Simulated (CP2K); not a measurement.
WO3:

```
CELL_PARAMETERS angstrom
3.80620 0.00000 0.00000
0.00000 3.80620 0.00000
0.00000 0.00000 3.80620
ATOMIC_POSITIONS crystal
W 0.00000 0.00000 0.00000
O 0.50000 0.00000 0.00000
O 0.00000 0.50000 0.00000
O 0.00000 0.00000 0.50000
```

The cell comes from a database or a generator and needn't be the stable form of this composition.

Base run:

| Item | Value |
| --- | --- |
| Program | CP2K 2026.2 |
| Functional | PBEsol |
| Potentials or basis | POTENTIAL_UZH W GTH-PBE-q14, O GTH-PBE-q6; TZVP-MOLOPT-PBE-GTH basis |
| Density cutoff | 8163 eV |
| k mesh | 7 × 7 × 7 |
| Occupations | fermi-dirac, width 0.05 eV |
| Spin | no spin polarisation |

Its results: band gap on the k mesh 0.58 eV, indirect (least direct gap 1.74 eV); pressure -3.6 GPa.

Q: The run is repeated on the same cell with these changes: dispersion from none to D3(BJ). What comes out?

A: Band gap on the k mesh 0.58 eV, indirect (least direct gap 1.74 eV); pressure -5.1 GPa.

Dispersion adds attraction, which lowers the pressure at fixed volume and, as a term added to the energy, leaves the levels alone.

Caveats: the potentials were made for another functional, which shifts forces and pressure; spin-orbit coupling is left out, which moves the levels of the heavy elements; an odd mesh through Γ misses points on the zone boundary, where band edges often lie; the basis of atomic orbitals isn't converged, which shifts pressures, moduli and gaps.

Wall time of the runs with 4 atoms in the input: PBEsol single point, 35 s; PBEsol+D3(BJ) single point, 35 s. They ran on one thread of Arm Neoverse V2. Launch command: `OMP_NUM_THREADS=1 cp2k.psmp -i wo3_scf.inp -o wo3_scf.out`. The times give a sense of scale, and aren't a controlled comparison. The hosts were shared with other jobs.
